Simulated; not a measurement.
# Cu3Au (Auricupride) (Pm-3m): notebook, part 2 of 2

Earlier steps stand in the parts before.

### 6 Single point, PBE

input.yaml

```yaml
crystal:
  lattice:
    - [3.74, 0.0, 0.0]
    - [0.0, 3.74, 0.0]
    - [0.0, 0.0, 3.74]
  atoms:
    - { symbol: Au, position: [0.0, 0.0, 0.0] }
    - { symbol: Cu, position: [0.5, 0.5, 0.0] }
    - { symbol: Cu, position: [0.5, 0.0, 0.5] }
    - { symbol: Cu, position: [0.0, 0.5, 0.5] }
hamiltonian:
  xc: pbe
  pseudopotentials: { kind: paw }
kpoints:
  mp_grid: { grid: [7, 7, 7] }
scf:
  occupations: { method: gaussian, width: 0.025 }
output:
  forces: true
  stress: true
  eigenvalues: true
  write_density: true
  write_potential: true
  elf: true
  volumetric_format: npy
```

Potentials or basis: built-in PAW.

On the command line:

```
dft run input.yaml --threads 2 --pin off --max-ram 5632MiB --backend cpu --events-out ev --progress --plain --runs-dir out
```

The log of the run:

```text
Warning: RAYON_NUM_THREADS=2 ignored (pool sized by the plan → 2); use --threads N
Engine: dft, x86_64-unknown-linux-gnu
Pseudopotentials: kind: paw
Pseudopotential: Au, paw, valence charge 19, recommended cutoff 420 eV (normal), Au.paw
Pseudopotential: Cu, paw, valence charge 19, recommended cutoff 420 eV (normal), Cu.paw
Functional definition: PBE
  parameter kappa = 0.804
  parameter beta = 0.06672455060314922
  exchange = pbe_x(kappa = kappa, mu = beta*pi^2/3)
  correlation = pbe_c(beta = beta)
Crystal: 4 atoms, lattice volume = 52.314 Å³
Basis set: ecut = 420 eV, 1021 PW (Γ), exchange–correlation on 50×50×50 points (8 copies of the dense FFT grid, shifted against one another)
Bands: 46, of which v1, the nominal top of the filled ones, is band 38 counted from 1 (37 counted from 0)
Symmetry: 48 space group operations
Space group: Pm-3m (ITA 221), of the structure as read, at distance tolerance 3.7e-5 Å
k-points: 20 of 343
Non-local potential: Au, projectors of the file, l = 0: 3, l = 1: 2, l = 2: 2, l = 3: 1
Non-local potential: Cu, projectors of the file, l = 0: 3, l = 1: 2, l = 2: 3, l = 3: 1
PAW form: soft (Blöchl's): semilocal exchange-correlation on the pseudo side does not see the compensation charge
PAW one-centre angular grid: Au, 590 points (default); XC on 64 Gauss nodes
PAW one-centre angular grid: Cu, 590 points (default); XC on 64 Gauss nodes
Initial density: superposition of atomic densities (neutral atoms: chi_scale 0, normalization atom), corrected by the library's trained network
Initial wavefunctions: pseudopotential atomic-orbital guess
Functional: x = pbe(κ = 0.804, μ = 0.2195149727645171), c = pbe(β = 0.06672455060314922)
SCF iter   1: F=—  HF=-33024.981368 eV  |F-HF|=—  |Δ(HF+E_count)|=         —  Δρ=1.51e-3  dr2=1.29e-3  ethr=1.77e-3  ⟨swp⟩=5.5  Hψ=3045  notcnv=0
preconditioner: auto → Kerker (q_TF=auto, 2.904 Å⁻¹)  [metal: Δε(μ)=0.015 eV  Ē_g=10.594 eV  σ=0.025 eV  W_gap=0.32  n_scr=18 (ndim 8)  ℏωp=34.1 eV  f_vac=0.000  D(μ)=5.23/eV (n_scr^D=80)]
SCF iter   2: F=—  HF=-33024.981881 eV  |F-HF|=—  |Δ(HF+E_count)|=   5.13e-4  Δρ=8.27e-4  dr2=3.99e-4  ethr=1.69e-6  ⟨swp⟩=2.1  Hψ=1721  notcnv=0  defer=29
SCF iter   3: F=—  HF=-33024.981974 eV  |F-HF|=—  |Δ(HF+E_count)|=   9.29e-5  Δρ=4.15e-4  dr2=9.79e-5  ethr=5.25e-7  ⟨swp⟩=2.0  Hψ=1265  notcnv=0  defer=29
SCF iter   4: F=—  HF=-33024.981921 eV  |F-HF|=—  |Δ(HF+E_count)|=   5.29e-5  Δρ=1.39e-4  dr2=1.23e-5  ethr=1.29e-7  ⟨swp⟩=2.0  Hψ=1149  notcnv=0  defer=29
SCF iter   5: F=—  HF=-33024.981917 eV  |F-HF|=—  |Δ(HF+E_count)|=   3.27e-6  Δρ=3.78e-5  dr2=1.28e-6  ethr=1.61e-8  ⟨swp⟩=2.0  Hψ=1409  notcnv=0  defer=29
SCF iter   6: F=—  HF=-33024.981917 eV  |F-HF|=—  |Δ(HF+E_count)|=   1.34e-7  Δρ=1.62e-5  dr2=2.19e-7  ethr=1.68e-9  ⟨swp⟩=2.2  Hψ=1310  notcnv=0  defer=29
SCF iter   7: F=-33024.981917 eV  HF=-33024.981917 eV  |F-HF|=6.45e-9  |Δ(HF+E_count)|=   4.15e-8  Δρ=4.87e-6  dr2=1.32e-8  ethr=1.32e-10  ⟨swp⟩=10.5  Hψ=5956  notcnv=0
SCF 1 converged in 7 iterations: F = -33024.981917 eV  dr2 = 1.32e-8
SCF converged after 7 iterations
Free energy (F): -33024.981917 eV
Harris-Foulkes:  -33024.981917 eV  (|F-HF|=6.45e-9)
Internal energy: -33024.980170 eV  (E = F + TS)
E sigma→0 (E₀):  -33024.981044 eV
Entropy (-TS):   -0.001747 eV (-0.437 meV/atom)
Fermi energy:    18.131332 eV
--- Per-component energies (eV) ---
  E_band       = -1253.345670
  E_kinetic    = 1504.969723
  E_local      = -14015.705534  (includes V_loc(G=0)·N_el)
  E_nonlocal   = 1249.892763
  E_hartree    = 6179.041380
  E_xc         = -496.889551
  E_vxc        = -622.293079  (∫ρ·V_xc dr)
  E_paw        = -14701.178565  (= ΣΔE_a)
  E_vpaw       = -1728.298069  (= ΣTr[D̂ρ^β])
  E_aug_tail   = 0.002033  (compensation charges beyond the density's cutoff)
  E_ewald      = -12745.112420
  E_smearing   = -0.001747  (= −TS)
  E_closure    = -0.000000  (closes the sum)
  Σ components = -33024.981917   (vs F -33024.981917, Δ=0.00e0)
--- Forces (eV/Å), atoms counted from 1 ---
  atom   1  Au    -0.00000000     0.00000000     0.00000000
  atom   2  Cu     0.00000000    -0.00000000     0.00000000
  atom   3  Cu    -0.00000000    -0.00000000    -0.00000000
  atom   4  Cu     0.00000000    -0.00000000     0.00000000
  max |Σ_I F_I| component: 1.01e-28 eV/Å
--- Stress (GPa, compression-positive) ---
        5.012289      -0.000000       0.000000
        0.000000       5.012289       0.000000
        0.000000       0.000000       5.012289
  P = ⅓ Tr σ = 5.0123 GPa (50.123 kbar)
--- Band table (eV; the first three rows and the last of 20) ---
  k-point 0: bands = ["-94.2263", "-94.2179", "-94.2179", "-87.8341", "-51.6271", "-51.6271", "-51.6271", "-51.5986", "-51.5986", "-51.5986", "-51.5779", "-51.5779", "-51.5779", "-39.2583", "-39.2583", "-39.2583", "8.4713", "11.7583", "11.7583", "12.5991", "12.5991", "12.5991", "13.6134", "15.0793", "15.0793", "15.0793", "15.9516", "15.9516", "16.5490", "16.5915", "16.5915", "16.6983", "16.6983", "16.6983", "16.8466", "16.8466", "16.8466", "19.4278", "19.4278", "19.4278", "24.2509", "25.7704", "25.7704", "29.2068", "29.2068", "29.2068"]
  k-point 1: bands = ["-94.2259", "-94.2183", "-94.2179", "-87.8341", "-51.6257", "-51.6257", "-51.6247", "-51.5989", "-51.5989", "-51.5986", "-51.5804", "-51.5789", "-51.5789", "-39.2591", "-39.2583", "-39.2583", "8.7177", "11.8498", "11.8737", "12.6492", "12.6587", "12.6587", "13.6722", "15.0137", "15.1269", "15.1269", "15.8665", "15.9812", "16.3120", "16.3120", "16.4701", "16.4860", "16.5446", "16.6436", "16.6436", "16.6984", "16.8462", "18.1923", "20.1431", "20.1431", "24.7004", "25.6834", "27.0215", "28.8369", "28.9248", "28.9248"]
  k-point 2: bands = ["-94.2249", "-94.2192", "-94.2179", "-87.8341", "-51.6222", "-51.6222", "-51.6181", "-51.6000", "-51.6000", "-51.5988", "-51.5872", "-51.5813", "-51.5813", "-39.2611", "-39.2583", "-39.2583", "9.4189", "12.0740", "12.0883", "12.7729", "12.8192", "12.8192", "13.8209", "14.8551", "15.2059", "15.2059", "15.5689", "15.6303", "15.6303", "16.0622", "16.1841", "16.2392", "16.3489", "16.3489", "16.3608", "16.4559", "16.6988", "16.8454", "21.6202", "21.6202", "25.0719", "25.4656", "27.3918", "27.3918", "27.9507", "28.2362"]
  k-point 19: bands = ["-94.2210", "-94.2206", "-94.2206", "-87.8340", "-51.6386", "-51.6220", "-51.6219", "-51.6219", "-51.5831", "-51.5831", "-51.5824", "-51.5801", "-51.5801", "-39.2614", "-39.2613", "-39.2613", "11.7192", "11.7946", "11.7946", "12.8583", "13.7010", "13.7010", "14.9191", "15.0528", "15.0528", "15.2748", "15.2748", "15.3499", "15.9333", "16.0032", "16.0032", "16.3097", "16.5271", "16.5271", "16.5726", "16.6187", "16.6187", "17.7621", "17.7621", "17.8088", "21.1968", "22.5478", "22.5478", "23.3303", "35.5369", "35.5369"]
```

rho_z.tsv:

```text
# z_ang	rho[e/angstrom^3]
# format = dft-planar-average/11
# lattice	3.740000000	0.000000000	0.000000000
# lattice	0.000000000	3.740000000	0.000000000
# lattice	0.000000000	0.000000000	3.740000000
# sites	4
# site	79	0.000000000	0.000000000	0.000000000
# site	29	1.870000000	1.870000000	0.000000000
# site	29	1.870000000	0.000000000	1.870000000
# site	29	0.000000000	1.870000000	1.870000000
0.000000	3.136486e0
0.149600	2.746967e0
0.299200	1.934149e0
0.448800	1.215926e0
0.598400	7.452401e-1
0.748000	4.707349e-1
0.897600	3.450697e-1
1.047200	3.283349e-1
1.196800	4.238244e-1
1.346400	7.238144e-1
1.496000	1.415812e0
1.645600	2.582093e0
1.795200	3.659497e0
1.944800	3.659497e0
2.094400	2.582093e0
2.244000	1.415812e0
2.393600	7.238144e-1
2.543200	4.238244e-1
2.692800	3.283349e-1
2.842400	3.450697e-1
2.992000	4.707349e-1
3.141600	7.452401e-1
3.291200	1.215926e0
3.440800	1.934149e0
3.590400	2.746967e0
```

v_z.tsv:

```text
# z_ang	v_es[eV]	v_tot[eV]
# format = dft-planar-average/11
# xc	pbe
# density_cutoff_ev	1680
# datasets	Au=:simpson_from_first_knot:soft	Cu=:simpson_from_first_knot:soft
# lattice	3.740000000	0.000000000	0.000000000
# lattice	0.000000000	3.740000000	0.000000000
# lattice	0.000000000	0.000000000	3.740000000
# sites	4
# site	79	0.000000000	0.000000000	0.000000000
# site	29	1.870000000	1.870000000	0.000000000
# site	29	1.870000000	0.000000000	1.870000000
# site	29	0.000000000	1.870000000	1.870000000
0.000000	2.446702e0	-1.229236e1
0.149600	2.969237e0	-1.156576e1
0.299200	4.572520e0	-9.397501e0
0.448800	7.219678e0	-5.950101e0
0.598400	1.057463e1	-1.704888e0
0.748000	1.380385e1	2.368530e0
0.897600	1.588265e1	5.040573e0
1.047200	1.595472e1	5.256018e0
1.196800	1.407718e1	3.089833e0
1.346400	1.111076e1	-4.116892e-1
1.496000	8.137558e0	-4.007417e0
1.645600	5.967861e0	-6.758932e0
1.795200	4.872690e0	-8.212144e0
1.944800	4.872690e0	-8.212144e0
2.094400	5.967861e0	-6.758932e0
2.244000	8.137558e0	-4.007417e0
2.393600	1.111076e1	-4.116892e-1
2.543200	1.407718e1	3.089833e0
2.692800	1.595472e1	5.256018e0
2.842400	1.588265e1	5.040573e0
2.992000	1.380385e1	2.368530e0
3.141600	1.057463e1	-1.704888e0
3.291200	7.219678e0	-5.950101e0
3.440800	4.572520e0	-9.397501e0
3.590400	2.969237e0	-1.156576e1
```

It took 1.9 s on 2 threads of Intel Xeon Platinum 8375C at 2.90GHz (Ice Lake), shared host; peak memory 0.42 GiB.

Results:

```yaml
Free_energy: -33024.9819 eV
Pressure: 5.0 GPa
Band_gap_on_the_k_mesh: none (metal or under the smearing width)
```

Levels at points of the mesh, in eV from the Fermi level:
```
           k point  band 34  band 35  band 36  band 37  band 38  band 39  band 40  band 41  band 42  band 43
(0.00, 0.00, 0.00)    -1.43    -1.28    -1.28    -1.28     1.30     1.30     1.30     6.12     7.64     7.64
```

The run has no spin-orbit coupling, so splittings on Au are missing.

### 7 Summary

```csv
smearing,gap on the mesh (eV),pressure (GPa)
gaussian 0.021 eV,none,5.0
gaussian 0.022 eV,none,5.0
gaussian 0.023 eV,none,5.0
gaussian 0.024 eV,none,5.0
gaussian 0.025 eV,none,5.0
```

Alike in all rows: task single point; level PBE; potentials or basis built-in PAW; no spin polarisation; cell as given; k mesh 7 × 7 × 7; cutoff (eV) 420.

Every run on the cell as given and a fine mesh finds a metal.

Absolute energies hang on the potentials; compare differences alone.
